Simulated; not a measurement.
## TaC under changes of volume

One of the cells (10.985 Å³/atom); the others are scaled copies at fixed shape and fractional positions:

```xyz
2
Lattice="0.0000 2.2230 2.2230 2.2230 0.0000 2.2230 2.2230 2.2230 0.0000" Properties=species:S:1:pos:R:3 pbc="T T T"
Ta    0.0000    0.0000    0.0000
C     2.2230    2.2230    2.2230
```

```yaml
Program: an electronic-structure code
Functional: PBE
Potentials_or_basis: built-in PAW
Cutoff: "420 eV (not typed: the program's choice for these potentials)"
k_mesh: 10 × 10 × 10
Occupations: fermi-dirac, width 0.05 eV
Spin: no spin polarisation
```

```csv
volume (Å³/atom),energy over the lowest point (meV/atom),pressure (GPa)
10.326,79.77,31.3
10.546,43.16,22.2
10.766,?,?
10.985,4.39,6.6
11.205,0.00,-0.1
11.425,4.36,-6.1
11.645,16.57,-11.6
```

Question: What does the run at 10.766 Å³/atom give?

Answer: Energy over the lowest point 18.43 meV/atom; pressure 14.0 GPa.

Worked out: A Birch-Murnaghan fit of order 3 (a polynomial in V^(-2/3)) to the other rows has its minimum at 11.20 Å³/atom with B0 = V·E''(V) = 324 GPa and B' = 4.2. It gives 18.40 meV/atom at 10.766 Å³/atom, against the run's 18.43, and -dE/dV = 14.0 GPa, against 14.0.

Energies are extrapolated to zero smearing.

Time and hardware: 7 timed runs behind this (PBE single point; inputs of 2 atoms) took 0.53 to 1.2 s of wall time each (median 0.54 s), on 2 threads of Arm Neoverse V2. Launch command: `dft run input.yaml --threads 2 --pin off --max-ram 5120MiB --backend cpu --events-out ev --progress --plain --runs-dir out`. The hosts were shared, and the program was a development build.
